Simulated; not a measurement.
## Stationary points along a deformation path in PbSe

The calculation used DFT PBE+D3(BJ), scalar-relativistic, plane waves, PAW. The runs took a 420 eV cutoff, a Γ-centred 14×14×14 mesh and Gaussian smearing (0.15 eV). Spin–orbit coupling is left out, which matters for the heavy elements here. No spin polarisation. Energies are free energies at this smearing, counted from the undisturbed cell; pressure is positive in compression.

Reference structure (as given, not relaxed at this level; it stands at -2.3 GPa; this CsCl-type form isn't the usual structure):

```xyz
2
Lattice="3.7843 0.0000 0.0000 0.0000 3.7843 0.0000 0.0000 0.0000 3.7843" Properties=species:S:1:pos:R:3 pbc="T T T"
Pb    0.0000    0.0000    0.0000
Se    1.8922    1.8922    1.8922
```

At fixed volume and fractional coordinates, lengths along (0.577, 0.577, 0.577) are scaled against those across it; ρ is that ratio over its starting value. V = 27.098 Å³/atom. Δσ is the stress along the axis less the mean stress across it (compression positive).

| ρ | ΔE (meV/atom) | Δσ (GPa) | space group |
| --- | --- | --- | --- |
| 0.500 | 3859.5 | 187.91 | R-3m |
| 0.600 | 1352.4 | 70.80 | R-3m |
| 0.710 | 435.1 | 31.53 | R-3m |
| 0.850 | 52.8 | 7.98 | R-3m |
| 1.000 | 0.0 | 0.00 | Pm-3m |
| 1.410 | -68.9 | 3.85 | R-3m |
| 2.000 | -186.0 | 0.00 | Fm-3m |

Q: How does the stress give the slope of the energy, and where is the energy stationary?

A: Along the path d ln(length) is 2/3 d ln ρ on the axis and −1/3 d ln ρ across it, so dE/d ln ρ = −(2/3) V Δσ: the energy falls with ρ where Δσ is positive. Δσ vanishes or changes sign at ρ = 1.000 (Pm-3m), a stationary point at 0.0 meV/atom; at ρ = 2.000 (Fm-3m, an end of the scan), at -186.0 meV/atom. Pairs of stationary points between two samples would go unseen, and could change a minimum read from distant neighbours into a maximum. At ρ = 1.000, 2.000 the cell is cubic, where symmetry alone makes the stress isotropic and the slope zero.

Q: Is the start the lowest point of the path?

A: No: ρ = 2.000 lies 186.0 meV/atom lower, with no sampled rise above the start on the way. Volume and inner coordinates are held, so a relaxed structure there would lie lower still.

The gap closes along the scan, which can put kinks into the curve.

Timing: 7 of the runs behind this (PBE+D3(BJ) single point; inputs of 2 atoms) took 8.9 to 29 s of wall time each (median 27 s), on one thread (processor not recorded). The program was a development build.
